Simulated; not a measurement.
Fe under changes of volume

One of the cells (11.435 Å³/atom); the others are scaled copies at fixed shape and fractional positions:

```xyz
1
Lattice="0.0000 1.9417 1.9651 1.4984 0.0000 1.9651 1.4984 1.9417 0.0000" Properties=species:S:1:pos:R:3 pbc="T T T"
Fe    0.0000    0.0000    0.0000
```

| Property | Result |
| --- | --- |
| Program | unnamed code |
| Functional | r2SCAN |
| Potentials or basis | all-electron LAPW, scalar-relativistic |
| Cutoff | 316 eV (chosen from the basis error) |
| Basis error allowed | 0.001 eV/atom |
| k mesh | 13 × 13 × 13 |
| Occupations | fermi-dirac, width 0.05 eV |
| Spin | collinear spin, ferromagnetic start |
| Starting moments | [3.0] μB |

```csv
volume (Å³/atom),energy over the lowest point (meV/atom),pressure (GPa),moment (μB per cell)
10.749,65.49,21.3,2.58
10.978,?,?,?
11.207,19.60,11.0,2.62
11.435,7.30,6.5,2.64
11.664,0.90,2.5,2.66
11.893,0.00,-1.2,2.67
12.121,4.26,-4.7,2.68
```

Problem. What does the run at 10.978 Å³/atom give?

Solution. Energy over the lowest point 38.67 meV/atom; pressure 16.0 GPa; moment 2.61 μB per cell.

Worked out: A Birch-Murnaghan fit of order 3 (a polynomial in V^(-2/3)) to the other rows has its minimum at 11.81 Å³/atom with B0 = V·E''(V) = 187 GPa and B' = 4.0 at fixed shape and positions, which overstates the stiffness. It gives 38.84 meV/atom at 10.978 Å³/atom, against the run's 38.67, and -dE/dV = 15.9 GPa, against 16.0. A straight line through the other rows of the moment, of slope 0.0743 μB per Å³/atom, gives 2.60 μB, against the run's 2.61.

Energies are extrapolated to zero smearing.

Time and hardware: 7 timed runs behind this (r2SCAN single point) needed 25 to 31 s of wall time each (median 28 s), on 2 threads of Intel Xeon 6975P-C (Granite Rapids). Launch command: `dft run input.yaml --threads 2 --pin off --max-ram 6144MiB --backend cpu --events-out ev --progress --plain --runs-dir out`. The hosts were shared, and the program was a development build.
